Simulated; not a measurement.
## Hf$_{2}$S: strain energy, fitted

Hf$_{2}$S, P6_3/mmc, a = 3.388 Å, c = 11.805 Å. The structure is a Materials Project entry; whether it is the stable form wasn't checked. The program: PBE, PAW, 420 eV, Γ-centred 12×12×4 mesh on 6 atoms, Gaussian smearing 0.10 eV; no spin polarisation. Series: shear of c along a, cell held, atoms relaxed; x is the strain in per cent (engineering shear). y is the free energy over the unstrained cell, V0 = 19.560 Å³/atom. Symmetry makes y even in x.

| x (%) | y (meV/atom) |
| --- | --- |
| 0.0 | 0.00 |
| 1.5 | 1.35 |
| 3.0 | 5.38 |
| 4.5 | 12.05 |
| 6.0 | 21.26 |
| 9.0 | ? |

Task: Fit y = c2 x² + c4 x⁴ to the other rows, turn c2 into a modulus, and predict the missing energy.

Result: Least squares on the rows shown. y = 0.60060 x² − 0.00027856 x⁴. In eV per unit strain² c2 is 6.006; this is the shear stiffness (E = ½ C V0 γ²): 2 × 6.006 × 160.2 / (19.560) = 98 GPa. At x = 9.0 the fit asked for gives 46.82 meV/atom. The run gave 46.85 meV/atom, so the fit is 0.03 meV/atom too low, a small miss on the scale of the series. The form still works here, 50 % of the fitted range beyond its end.

Spin–orbit coupling is left out, which can shift energies with elements as heavy as these.

Wall times with 6 atoms in the input, where recorded: PBE single point, 28 s on one thread of AMD EPYC 7R43 (Zen 3); PBE relaxation (5 runs), 3.1 to 4.8 min each on one thread of Arm Neoverse V2. Each time covers all that its run computed. The hosts were shared, and the program was a development build.
